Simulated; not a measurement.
Which way does AgBr + KI ⇌ AgI + KBr run?

Plane-wave DFT with scalar-relativistic PAW potentials, cutoff 420 eV, Γ-centred meshes chosen by cell and gap, Gaussian smearing with energies taken to zero width. Every cell was relaxed (cell and atoms) in a run of its own, within the symmetry of its start. Functional: PBEsol.

Total energies hold large constants for each element; a whole number of eV per atom of each element is taken off below, which cancels in a balanced reaction.

```tsv
compound	lowest structure computed	structures tried	V (Å³/atom)	gap on mesh (eV)	E (eV per formula unit, common shift removed)
AgBr	Fm-3m	2	22.83	0.50	-1.2513
KI	Fm-3m	1	42.98	3.87	-3.2552
AgI	F-43m	2	33.54	1.20	-0.9199
KBr	Fm-3m	2	35.12	4.34	-3.9842
```

**Question.** Work out the reaction energy at 0 K.

**Answer.** ΔE = E(AgI) + E(KBr) − E(AgBr) − E(KI) = -0.398 eV, or -38 kJ per mole of reaction (-99 meV/atom). The right side is lower: Ag takes I and K takes Br. Pauling's electronegativities (K 0.82, Ag 1.93; Br 2.96, I 2.66) would pair K with Br, the most ionic bond; the result follows that. All four are computed as solids; where they are solids at ordinary conditions entropy changes little. A lower structure that wasn't tried would shift the value, and mixed crystals may lie lower than either side.

Spin-orbit coupling is left out, which matters for the bands of heavy elements.

Cost: 4 timed runs behind this (PBEsol cell relaxation; inputs of 2 atoms) took 1.4 to 4.6 s of wall time each, on 2 to 4 threads of various AMD EPYC, Arm Neoverse and Intel Xeon processors. Launch command of the longest: `dft run input.yaml --threads 4 --pin off --max-ram 9216MiB --backend cpu --events-out ev --progress --plain --runs-dir out`. The hosts were shared with other jobs. The program was a development build.
